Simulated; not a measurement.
**CaSi: a fit and a missing row**

CaSi, Cmcm, a = 4.473 Å, b = 10.660 Å, c = 3.862 Å. The structure is a COD entry; whether it is the stable form wasn't checked. The program: PBEsol, PAW, 420 eV, Γ-centred 10×10×12 mesh on 4 atoms, Gaussian smearing 0.10 eV; no spin polarisation. Shape and atoms are relaxed at each volume; pressure is positive in compression.

| V (Å³/atom) | P (GPa) |
| --- | --- |
| 21.637 | 3.97 |
| 22.327 | 1.83 |
| 23.018 | -0.01 |
| 23.708 | ? |
| 24.399 | -2.90 |

Problem. Take V0 = 23.018 Å³/atom, count pressures from its P0 = -0.01 GPa, fit the third-order Birch–Murnaghan form to the other rows, and predict the missing pressure.

Solution. With the Eulerian strain f = ½[(V0/V)^(2/3) − 1] and y = (P − P0)/[3f(1 + 2f)^(5/2)], the form is the line y = B0 + 1.5 B0 (B0′ − 4) f. Rows (f, y): 0.02106, 56.8; 0.01026, 56.8; -0.01905, 55.7. Means f = 0.004090, y = 56.433; Σ(Δf)² = 0.0008615, ΣΔfΔy = 0.02545; the slope is their ratio. y = 56.31 + 29.55 f GPa, so B0 = 56.3 GPa and B0′ = 4 + 2 × (29.55)/(3 × 56.31) = 4.35. At V = 23.708, f = -0.00975, y = 56.02 and P = -1.57 GPa. The run gave -1.57 GPa, the same to the digits shown.

Wall times with 4 atoms in the input, where recorded: PBEsol fixed-volume relaxation (4 runs), 81 to 88 s each on one thread of Arm Neoverse V1; PBEsol cell relaxation, 96 s on one thread of Arm Neoverse V2. This isn't a like-for-like benchmark. The hosts were shared with other jobs. The program was a development build.
